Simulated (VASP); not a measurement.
Runs of VASP 6.6.1 on LaVO3. The structure is cubic, space group Pm-3m (No. 221). The conventional cell has a = 3.937 Å, b = 3.937 Å, c = 3.937 Å, α = 90.00°, β = 90.00°, γ = 90.00°. La (site symmetry m-3m) is surrounded by 12 O at 2.78 Å. V (site symmetry m-3m) is surrounded by 6 O at 1.97 Å. O (site symmetry 4/mmm) is surrounded by 2 V at 1.97 Å. Measurements of this composition are mostly on another form, of space group No. 62.

| cell | gap on the mesh (eV) | pressure (GPa) |
| --- | --- | --- |
| Pm-3m, 12.21 Å³/atom | none | -6.8 |
| Pm-3m, 11.96 Å³/atom | none | -3.2 |
| Pm-3m, 11.74 Å³/atom | none | 0.3 |
| Pm-3m, 11.5 Å³/atom | none | (a) |

Alike in all rows: task single point; level PBE; potentials or basis VASP PAW PBE potentials, release 64 (La, V_sv, O); no spin polarisation; k mesh 8 × 8 × 8; cutoff (eV) 520; smearing gaussian 0.05 eV.

Q: Estimate the missing entries.

A: (a) 4.5.

Caveats: the run has no spin polarisation; semilocal functionals often make such compounds metallic where correlation or magnetic order opens a gap, which also shifts bond lengths.

A k mesh can miss the band edges, and the runs leave out spin-orbit coupling on La.

A gap of «none» marks a metal or a gap under the smearing width.

Time and hardware: 4 timed runs behind this (PBE single point; inputs of 5 atoms) needed 47 to 73 s of wall time each, on one MPI rank of Intel Xeon 6975P-C (Granite Rapids). Launch command: `mpirun -np 1 vasp_std > vasp.out`. The hosts were shared with other jobs, which can slow a run.
